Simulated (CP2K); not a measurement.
# W (Fm-3m) in CP2K: convergence with rel cutoff ry

Aim: find how far rel cutoff ry must go before the results for W settle, at LDA. This setting moves, with any that are tied to it; all else stays.

Everything below comes from runs of CP2K 2026.2. Logs are shortened: lines on timing, memory, paths and dates and some standing lists are left out, and cuts for length are marked.

### 1 The crystal as given

The structure is cubic, space group Fm-3m (No. 225). Conventional cell: a = 4.060 Å, b = 4.060 Å, c = 4.060 Å, α = 90.00°, β = 90.00°, γ = 90.00°. W (site symmetry m-3m) has 12 W at 2.87 Å as nearest neighbours.

This isn't the form of W at room conditions, which is bcc.

### 2 With rel cutoff ry 20

w_converge.inp

```
&GLOBAL
  PROJECT w_converge
  RUN_TYPE ENERGY_FORCE
  PRINT_LEVEL LOW
&END GLOBAL
&FORCE_EVAL
  METHOD QS
  STRESS_TENSOR ANALYTICAL
  &DFT
    BASIS_SET_FILE_NAME BASIS_MOLOPT
    POTENTIAL_FILE_NAME GTH_POTENTIALS
    &MGRID
      CUTOFF 450
      REL_CUTOFF 20
      NGRIDS 5
    &END MGRID
    &QS
      METHOD GPW
      EPS_DEFAULT 1.0E-9
    &END QS
    &KPOINTS
      SCHEME MONKHORST-PACK 9 9 9
      GAMMA_CENTERED T
      SYMMETRY T
      SYMMETRY_BACKEND SPGLIB
    &END KPOINTS
    &SCF
      SCF_GUESS ATOMIC
      EPS_SCF 1.0E-6
      MAX_SCF 100
      ADDED_MOS 11
      CHOLESKY OFF
      EPS_EIGVAL 1.0E-7
      &DIAGONALIZATION ON
        ALGORITHM STANDARD
      &END DIAGONALIZATION
      &MIXING ON
        METHOD BROYDEN_MIXING
        ALPHA 0.4
        BETA 1.5
        NBUFFER 8
      &END MIXING
      &SMEAR ON
        METHOD FERMI_DIRAC
        ELECTRONIC_TEMPERATURE [K] 1160.452
      &END SMEAR
    &END SCF
    &XC
      &XC_FUNCTIONAL
        &LDA_X
        &END LDA_X
        &LDA_C_PW
        &END LDA_C_PW
      &END XC_FUNCTIONAL
    &END XC
    &PRINT
      &KPOINTS ON
      &END KPOINTS
      &MULLIKEN ON
      &END MULLIKEN
      &MO ON
        ENERGIES T
        OCCUPATION_NUMBERS T
        &EACH
          QS_SCF 0
        &END EACH
        ADD_LAST NUMERIC
      &END MO
    &END PRINT
  &END DFT
  &SUBSYS
    &CELL
      A 2.8708535316 0.0000000000 0.0000000000
      B 1.4354267658 2.4862320889 0.0000000000
      C 1.4354267658 0.8287440296 2.3440420929
      PERIODIC XYZ
    &END CELL
    &COORD
      W   0.0000000000 0.0000000000 0.0000000000
    &END COORD
    &KIND W
      BASIS_SET DZVP-MOLOPT-SR-GTH-q14
      POTENTIAL GTH-PADE-q14
    &END KIND
    &PRINT
      &ATOMIC_COORDINATES ON
      &END ATOMIC_COORDINATES
      &CELL ON
      &END CELL
    &END PRINT
  &END SUBSYS
  &PRINT
    &FORCES ON
    &END FORCES
    &STRESS_TENSOR ON
    &END STRESS_TENSOR
  &END PRINT
&END FORCE_EVAL
```

Potentials or basis: GTH_POTENTIALS W GTH-PADE-q14; DZVP-MOLOPT-SR-GTH basis.

On the command line:

```
$ OMP_NUM_THREADS=1 cp2k.psmp -i w_converge.inp -o w_converge.out
```

w_converge.out:

```text

 CP2K| version string:                                       CP2K version 2026.2
 CP2K| Input file name                                            w_converge.inp

 GLOBAL| Force Environment number                                              1
 GLOBAL| Basis set file name                                        BASIS_MOLOPT
 GLOBAL| Potential file name                                      GTH_POTENTIALS
 GLOBAL| MM Potential file name                                     MM_POTENTIAL
 GLOBAL| Coordinate file name                                      __STD_INPUT__
 GLOBAL| Method name                                                        CP2K
 GLOBAL| Project name                                                 w_converge
 GLOBAL| Run type                                                   ENERGY_FORCE
 GLOBAL| FFT library                                                       FFTW3
[... 6 lines left out ...]
 GLOBAL| Total number of message passing processes                             1
 GLOBAL| Number of threads for this process                                    1
 GLOBAL| CPU model name                          Intel(R) Xeon(R) Platinum 8488C

 CELL| Volume [angstrom^3]:                                            16.730854
 CELL| Vector a [angstrom]:       2.871     0.000     0.000   |a| =     2.870854
 CELL| Vector b [angstrom]:       1.435     2.486     0.000   |b| =     2.870854
 CELL| Vector c [angstrom]:       1.435     0.829     2.344   |c| =     2.870854
 CELL| Angle (b,c), alpha [degree]:                                    60.000000
 CELL| Angle (a,c), beta  [degree]:                                    60.000000
 CELL| Angle (a,b), gamma [degree]:                                    60.000000
 CELL| Numerically orthorhombic:                                              NO
 CELL| Periodicity                                                           XYZ

 CELL_REF| Volume [angstrom^3]:                                        16.730854
 CELL_REF| Vector a [angstrom     2.871     0.000     0.000   |a| =     2.870854
 CELL_REF| Vector b [angstrom     1.435     2.486     0.000   |b| =     2.870854
 CELL_REF| Vector c [angstrom     1.435     0.829     2.344   |c| =     2.870854
 CELL_REF| Angle (b,c), alpha [degree]:                                60.000000
 CELL_REF| Angle (a,c), beta  [degree]:                                60.000000
 CELL_REF| Angle (a,b), gamma [degree]:                                60.000000
 CELL_REF| Numerically orthorhombic:                                          NO
 CELL_REF| Periodicity                                                       XYZ
[... 9 lines left out ...]
 TOTAL NUMBERS AND MAXIMUM NUMBERS

  Total number of            - Atomic kinds:                                   1
                             - Atoms:                                          1
                             - Shell sets:                                     1
                             - Shells:                                         8
                             - Primitive Cartesian functions:                  6
                             - Cartesian basis functions:                     31
                             - Spherical basis functions:                     26

  Maximum angular momentum of- Orbital basis functions:                        3
                             - Local part of the GTH pseudopotential:          2
                             - Non-local part of the GTH pseudopotential:      4

 MODULE QUICKSTEP: ATOMIC COORDINATES IN ANGSTROM

   Atom Kind Element         X             Y             Z       Z(eff)     Mass
      1    1 W    74      0.000000      0.000000      0.000000  14.0000 183.8400

 SCF PARAMETERS         Density guess:                                    ATOMIC
[... 9 lines left out ...]
                        --------------------------------------------------------
                        level_shift [a.u.]:                             0.000000
                        added MOs                                        11    0
                        --------------------------------------------------------
                        Mixing method:                            BROYDEN_MIXING
[... 17 lines left out ...]
 BRILLOUIN| Symmetry backend                                             SPGLIB
 BRILLOUIN| Symmetry reduction method                                    SPGLIB
 BRILLOUIN| Wavefunction type                                            COMPLEX
 BRILLOUIN| List of Kpoints [2 Pi/Bohr]                                       35
 BRILLOUIN| Number           Weight            X              Y              Z
 BRILLOUIN|     1           0.01097       -0.44444       -0.44444       -0.44444
 BRILLOUIN|     2           0.03292       -0.44444       -0.44444       -0.33333
 BRILLOUIN|     3           0.03292       -0.44444       -0.44444       -0.22222
 BRILLOUIN|     4           0.03292       -0.44444       -0.44444       -0.11111
 BRILLOUIN|     5           0.00823       -0.44444       -0.44444        0.00000
 BRILLOUIN|     6           0.01646       -0.44444       -0.44444        0.11111
[... 27 lines left out ...]
 BRILLOUIN|    34           0.00823       -0.11111       -0.11111        0.00000
 BRILLOUIN|    35           0.00137        0.00000        0.00000        0.00000
 *******************************************************************************

 Extrapolation method: initial_guess

 Number of electrons:                                                         14
 Number of occupied orbitals:                                                  7
 Number of molecular orbitals:                                                18

 Number of orbital functions:                                                 26
 Number of independent orbital functions:                                     26

 SCF WAVEFUNCTION OPTIMIZATION

  Step     Update method      Time    Convergence         Total energy    Change
  ------------------------------------------------------------------------------
     1 NoMix/Diag. 0.40E+00    2.1     5.11644828       -68.6415969281 -6.86E+01
     2 Broy./Diag. 0.40E+00    2.0     0.11286415       -68.2884006297  3.53E-01
     3 Broy./Diag. 0.40E+00    2.0     0.24578804       -68.4114988505 -1.23E-01
     4 Broy./Diag. 0.40E+00    1.9     0.00881919       -68.3344195456  7.71E-02
     5 Broy./Diag. 0.40E+00    1.9     0.00549909       -68.3133114554  2.11E-02
     6 Broy./Diag. 0.40E+00    1.9     0.00042765       -68.3077116643  5.60E-03
     7 Broy./Diag. 0.40E+00    1.9     0.00019136       -68.3078914651 -1.80E-04
     8 Broy./Diag. 0.40E+00    2.0     0.00003395       -68.3080230912 -1.32E-04
     9 Broy./Diag. 0.40E+00    1.9     0.00001166       -68.3080511254 -2.80E-05
    10 Broy./Diag. 0.40E+00    1.9     0.00000052       -68.3080553296 -4.20E-06

  *** SCF run converged in    10 steps ***

  Electronic density on regular grids:        -14.0000000038       -0.0000000038
  Core density on regular grids:               13.9999999874       -0.0000000126
  Total charge density on r-space grids:       -0.0000000164
  Total charge density g-space grids:          -0.0000000164

  Overlap energy of the core charge distribution:               0.00000000026277
  Self energy of the core charge distribution:               -102.38996145866689
  Core Hamiltonian energy:                                     22.70488560803177
  Hartree energy:                                              19.01072753751907
  Exchange-correlation energy:                                 -7.63226232662601
  Electronic entropic energy:                                  -0.00144469081766
  Fermi energy:                                                 0.54683865478112

  Total energy:                                               -68.30805532960088
  Total energy (extrapolated to T->0):                        -68.30733298419204

 MO| EIGENVALUES AND OCCUPATION NUMBERS FOR K POINT 1
 MO|
 MO|  Index      Eigenvalue [a.u.]        Eigenvalue [eV]             Occupation
 MO|      1              -2.211799             -60.186118               2.000000
 MO|      2              -0.835568             -22.736969               2.000000
 MO|      3              -0.797939             -21.713033               2.000000
 MO|      4              -0.797939             -21.713029               2.000000
 MO|      5               0.326271               8.878281               2.000000
 MO|      6               0.518268              14.102782               1.999160
[... 322 lines left out ...]
 MO|     17               1.870140              50.889104               0.000000
 MO|     18               1.993133              54.235908               0.000000
 MO| Sum:                                                              13.960257
 MO| E(Fermi):            0.546839 a.u.         14.880237 eV

 [... the levels of further k-points ...]

 !-----------------------------------------------------------------------------!
                     Mulliken Population Analysis

 #  Atom  Element  Kind  Atomic population                           Net charge
       1     W        1         14.000000                             -0.000000
 # Total charge                             14.000000                 -0.000000

 !-----------------------------------------------------------------------------!

 ENERGY| Total FORCE_EVAL ( QS ) energy [hartree]            -68.308055439568903

 FORCES| Atomic forces [hartree/bohr]
 FORCES|   Atom     x               y               z               |f|
 FORCES|      1  3.37570565E-14  1.81192867E-14  1.77807151E-14   4.22374389E-14
 FORCES| Sum     3.37570565E-14  1.81192867E-14  1.77807151E-14
 FORCES| Total atomic force                                       4.22374389E-14

 STRESS| Analytical stress tensor [bar]
 STRESS|                        x                   y                   z
 STRESS|      x       -4.29545807020E+05  -8.11763966742E+02  -5.74063411775E+02
 STRESS|      y       -8.11763966742E+02  -4.28612291815E+05  -3.30205566228E+02
 STRESS|      z       -5.74063411775E+02  -3.30205566228E+02  -4.28378703015E+05
 STRESS| 1/3 Trace                                            -4.28845600617E+05
 STRESS| Determinant                                          -7.88677386978E+16

 STRESS| Eigenvectors and eigenvalues of the analytical stress tensor [bar]
 STRESS|                        1                   2                   3
 STRESS| Eigenvalues  -4.30249832240E+05  -4.28145246388E+05  -4.28141723222E+05
 STRESS|      x           0.816112288674      0.010807236035     -0.577792294796
 STRESS|      y           0.471844393369     -0.589719436486      0.655434096364
 STRESS|      z           0.333651915508      0.807535875290      0.486376612717
```

Wall time 27 s (1 thread of Intel Xeon Platinum 8488C (Sapphire Rapids), shared host); peak memory 0.27 GiB.

Results:

| Item | Value |
| --- | --- |
| Free energy | -1858.7567 eV |
| Pressure | -42.9 GPa |
| Band gap on the k mesh | none (metal or under the smearing width) |

### 3 With rel cutoff ry 30

w_converge.inp, as its differences from that of step 2:

```diff
@@ -13,3 +13,3 @@
       CUTOFF 450
-      REL_CUTOFF 20
+      REL_CUTOFF 30
       NGRIDS 5
```

Potentials or basis: GTH_POTENTIALS W GTH-PADE-q14; DZVP-MOLOPT-SR-GTH basis.

On the command line:

```
$ OMP_NUM_THREADS=1 cp2k.psmp -i w_converge.inp -o w_converge.out
```

Wall time 29 s (1 thread of Intel Xeon Platinum 8488C (Sapphire Rapids), shared host); peak memory 0.27 GiB.

What came out:

* Free energy: -1858.7596 eV
* Pressure: -42.7 GPa
* Band gap on the k mesh: none (metal or under the smearing width)

### 4 With rel cutoff ry 40

w_converge.inp, as its differences from that of step 3:

```diff
@@ -13,3 +13,3 @@
       CUTOFF 450
-      REL_CUTOFF 30
+      REL_CUTOFF 40
       NGRIDS 5
```

On the command line:

```
$ OMP_NUM_THREADS=1 cp2k.psmp -i w_converge.inp -o w_converge.out
```

It took 32 s on 1 thread of Intel Xeon Platinum 8488C (Sapphire Rapids), shared host; peak memory 0.27 GiB.

What came out:

* Free energy: -1858.7597 eV
* Pressure: -42.7 GPa
* Band gap on the k mesh: none (metal or under the smearing width)

### 5 With rel cutoff ry 50

w_converge.inp, as its differences from that of step 4:

```diff
@@ -13,3 +13,3 @@
       CUTOFF 450
-      REL_CUTOFF 40
+      REL_CUTOFF 50
       NGRIDS 5
```

On the command line:

```
$ OMP_NUM_THREADS=1 cp2k.psmp -i w_converge.inp -o w_converge.out
```

It took 36 s on 1 thread of Intel Xeon Platinum 8488C (Sapphire Rapids), shared host; peak memory 0.27 GiB.

Results:

```
Free energy            : -1858.7597 eV
Pressure               : -42.7 GPa
Band gap on the k mesh : none (metal or under the smearing width)
```

### 6 With rel cutoff ry 60

w_converge.inp, as its differences from that of step 5:

```diff
@@ -13,3 +13,3 @@
       CUTOFF 450
-      REL_CUTOFF 50
+      REL_CUTOFF 60
       NGRIDS 5
```

Potentials or basis: GTH_POTENTIALS W GTH-PADE-q14; DZVP-MOLOPT-SR-GTH basis.

On the command line:

```
$ OMP_NUM_THREADS=1 cp2k.psmp -i w_converge.inp -o w_converge.out
```

Run time: 44 s. Hardware: 1 thread of Intel Xeon Platinum 8488C (Sapphire Rapids), shared host; peak memory 0.27 GiB.

The run converged. Its results:

| Item | Value |
| --- | --- |
| Free energy | -1858.7597 eV |
| Pressure | -42.7 GPa |
| Band gap on the k mesh | none (metal or under the smearing width) |

### 7 With rel cutoff ry 80

w_converge.inp, as its differences from that of step 6:

```diff
@@ -13,3 +13,3 @@
       CUTOFF 450
-      REL_CUTOFF 60
+      REL_CUTOFF 80
       NGRIDS 5
```

On the command line:

```
$ OMP_NUM_THREADS=1 cp2k.psmp -i w_converge.inp -o w_converge.out
```

Run time: 46 s. Hardware: 1 thread of Intel Xeon Platinum 8488C (Sapphire Rapids), shared host; peak memory 0.27 GiB.

Results (log left out):

* Free energy: -1858.7597 eV
* Pressure: -42.7 GPa
* Band gap on the k mesh: none (metal or under the smearing width)

### 8 With rel cutoff ry 100

w_converge.inp, as its differences from that of step 7:

```diff
@@ -13,3 +13,3 @@
       CUTOFF 450
-      REL_CUTOFF 80
+      REL_CUTOFF 100
       NGRIDS 5
```

On the command line:

```
$ OMP_NUM_THREADS=1 cp2k.psmp -i w_converge.inp -o w_converge.out
```

It took 50 s on 1 thread of Intel Xeon Platinum 8488C (Sapphire Rapids), shared host; peak memory 0.27 GiB.

Results (log left out):

```
Free energy            : -1858.7597 eV
Pressure               : -42.7 GPa
Band gap on the k mesh : none (metal or under the smearing width)
```

### 9 Summary

| rel cutoff ry | energy less the tightest run, at zero smearing (meV/atom) | pressure (GPa) | SCF cycles | CPU time (s) | peak memory (GiB) |
| --- | --- | --- | --- | --- | --- |
| 20 | 2.96 | -42.88 | 10 | 27 | 0.27 |
| 30 | 0.05 | -42.73 | 10 | 29 | 0.27 |
| 40 | 0.00 | -42.72 | 10 | 32 | 0.27 |
| 50 | 0.00 | -42.72 | 10 | 36 | 0.27 |
| 60 | 0.00 | -42.72 | 10 | 44 | 0.27 |
| 80 | 0.00 | -42.72 | 10 | 45 | 0.27 |
| 100 | 0.00 | -42.72 | 10 | 50 | 0.27 |

Against the tightest run, the energy stays within 1 meV/atom from 30 on; the pressure stays within 0.1 GPa from 30 on. The tightest run that finished is the yardstick and may itself not be fully converged.

Caveats: the pressure on the cell as given is tens of GPa; the basis of atomic orbitals isn't converged, which shifts pressures, moduli and gaps.
